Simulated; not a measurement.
# CrPdO2 (R-3m): settings compared, part 2 of 2

## (4) Relaxation of cell and atoms, RPBE+D4, collinear spin, ferromagnetic start

The input, input.yaml:

```yaml
crystal:
  lattice:
    - [1.4720562901, 0.8498920953, 6.0193976397]
    - [-1.4720562901, 0.8498920953, 6.0193976397]
    - [0.0, -1.6997841907, 6.0193976397]
  atoms:
    - { symbol: Pd, position: [0.0, 0.0, 0.0] }
    - { symbol: Cr, position: [0.5, 0.5, 0.5], spin: 3.0 }
    - { symbol: O, position: [0.11132591, 0.11132591, 0.11132591] }
    - { symbol: O, position: [0.88867409, 0.88867409, 0.88867409] }
hamiltonian:
  xc: rpbe
  pseudopotentials: { kind: paw }
  dispersion: d4
magnetization:
  spin_polarized: true
kpoints:
  mp_grid: { grid: [10, 10, 10] }
scf:
  occupations: { method: fermi_dirac, width: 0.05 }
output:
  forces: true
  stress: true
relax:
  f_tol: 0.01
  max_steps: 40
  cell: { stress_tol: 0.05 }
```

Potentials or basis: built-in PAW.

Command:

```sh
$ dft run input.yaml --threads 2 --pin off --max-ram 5632MiB --backend cpu --events-out ev --progress --plain --runs-dir out
```

Output:

```text
Warning: RAYON_NUM_THREADS=2 ignored (pool sized by the plan → 2); use --threads N
basis.fft_grid_basis auto: the FFT boxes are laid along the combinations [[1, 0, -1], [0, 1, -1], [0, 0, 1]] of the cell's own vectors, 2.944, 2.944 and 6.255 Å long. The dense box has 20×20×45 points. Along the cell's own vectors, as sized, it would have 45×45×45, 5.06 times as many. Of the 12 symmetry operations that the crystal satisfies within crystal.symmetry.tolerance (time reversal apart; of a slab, those that keep its plane) the dense box along the cell's own vectors carries 12, and the one as laid loses 8 of those. basis.fft_grid_basis: typed keeps the cell's own vectors: state it where this run's energies or levels are differenced outside the engine with another run's, or held beside a run that keeps those vectors.
Engine: dft, x86_64-unknown-linux-gnu
Pseudopotentials: kind: paw
Pseudopotential: Pd, paw, valence charge 18, recommended cutoff 420 eV (normal), Pd.paw
Pseudopotential: Cr, paw, valence charge 14, recommended cutoff 420 eV (normal), Cr.paw
Pseudopotential: O, paw, valence charge 6, recommended cutoff 420 eV (normal), O.paw
Functional definition: RPBE
  parameter kappa = 0.804
  parameter beta = 0.06672455060314922
  exchange = rpbe_x(kappa = kappa, mu = beta*pi^2/3)
  correlation = pbe_c(beta = beta)
Crystal: 4 atoms, lattice volume = 45.185 Å³
Basis set: ecut = 420 eV, 885 PW (Γ), FFT grids on a1−a3, a2−a3, a3, exchange–correlation on 40×40×90 points (8 copies of the dense FFT grid, shifted against one another)
Bands: 29, of which v1, the nominal top of the filled ones, is band 22 counted from 1 (21 counted from 0)
[... 266 lines left out ...]
  atom   2  Cr     0.00000000     0.00000000     0.00000000
  atom   3  O      0.00000000     0.00000000    -0.00047713
  atom   4  O      0.00000000    -0.00000000     0.00047713
  max |Σ_I F_I| component: 9.25e-18 eV/Å
--- Stress (GPa, compression-positive) ---
       -0.044370       0.000000       0.000000
        0.000000      -0.044370      -0.000000
        0.000000      -0.000000       0.006798
  P = ⅓ Tr σ = -0.0273 GPa (-0.273 kbar)
--- Relaxed structure (13 steps of the walk, 9 accepted, 1 SCFs on fresh bases) ---
  F+E_penalty+E_count = -11504.55642806 eV   max|allowed force component| = 4.771e-4 eV/Å   (the final SCF, on the basis selected at the relaxed cell)
  cell:  # Å, volume = 44.9879 Å³
    - [1.4684449125037424, 0.8478070655074964, 6.022684345579426]
    - [-1.4684449125037424, 0.8478070655074964, 6.022684345579426]
    - [1.2294502213218318e-34, -1.6956141310650192, 6.022684345572384]
  atoms:
    - { symbol: Pd, position: [3.7524594007420375e-21, 3.752459400742819e-21, 3.7524594008496165e-21] }
    - { symbol: Cr, position: [0.5, 0.5, 0.5] }
    - { symbol: O, position: [0.11150475464394435, 0.11150475464394435, 0.11150475464394437] }
    - { symbol: O, position: [0.8884952453560557, 0.8884952453560557, 0.8884952453560557] }
```

Wall time 2.4 min (2 threads of Intel Xeon Platinum 8375C at 2.90GHz (Ice Lake), shared host); peak memory 0.58 GiB.

What came out:

- Free energy: -11504.5564 eV
- Relaxed volume: 11.25 Å³/atom
- Relaxed cell: a = 6.257 Å, b = 6.257 Å, c = 6.257 Å, α = 27.15°, β = 27.15°, γ = 27.15°
- Space group after relaxing (to 0.05 Å): R-3m (No. 166)
- Energy gained by relaxing: 0.7 meV/atom
- Ionic steps: 10
- Pressure after relaxing: 0.0 GPa
- Net moment: 2.81 μB per cell
- Absolute moment: 2.97 μB per cell
- Site moments: Pd -0.02; Cr +2.32; O +0.00 μB

Step by step:
```
step  energy change (eV)  largest force (eV/Å)  volume (Å³)
   1              0.0000                0.1455        45.18
   2             -0.0003                0.0859        45.23
   3             -0.0007                0.0706        45.22
   4             -0.0015                0.0741        45.17
   5             -0.0025                0.0402        45.10
   6             -0.0033                0.0528        44.93
   7             -0.0035                0.0012        45.01
   8             -0.0035                0.0127        44.99
   9             -0.0036                0.0006        44.99
  10             -0.0028                0.0005        44.99
```

Final structure:
```
CELL_PARAMETERS angstrom
1.46844 0.84781 6.02268
-1.46844 0.84781 6.02268
0.00000 -1.69561 6.02268
ATOMIC_POSITIONS crystal
Pd 0.00000 0.00000 0.00000
Cr 0.50000 0.50000 0.50000
O 0.11150 0.11150 0.11150
O 0.88850 0.88850 0.88850
```

Caveat: the plane-wave basis is chosen anew once the cell has moved, so the energies of steps on either side of that aren't comparable; the pressure holds a Pulay correction of +0.6 GPa for the finite cutoff; a cell with one magnetic atom can't hold antiferromagnetic order, which such compounds often take; the PAW data sets come from PBE, with cores solved anew for the run's functional, which leaves a small shift of forces and pressure.

## (5) Overview

```csv
level,pressure (GPa),moment (μB),relaxed volume (Å³/atom)
RPBE+D3(BJ),0.0,2.80,10.55
revPBE+D3(BJ),0.0,2.81,11.25
RPBE+D4,0.0,2.81,11.25
```

Alike in all rows: task relaxation of cell and atoms; potentials or basis built-in PAW; spin collinear, ferromagnetic start; cell relaxed; k mesh 10 × 10 × 10; cutoff (eV) 420; smearing fermi-dirac 0.05 eV.

Caveats: the plane-wave basis is chosen anew once the cell has moved, so the energies of steps on either side of that aren't comparable; a cell with one magnetic atom can't hold antiferromagnetic order, which such compounds often take; the PAW data sets come from PBE, with cores solved anew for the run's functional, which leaves a small shift of forces and pressure.

Total energies depend on the potentials used, so only differences within one code and one set of settings carry meaning.
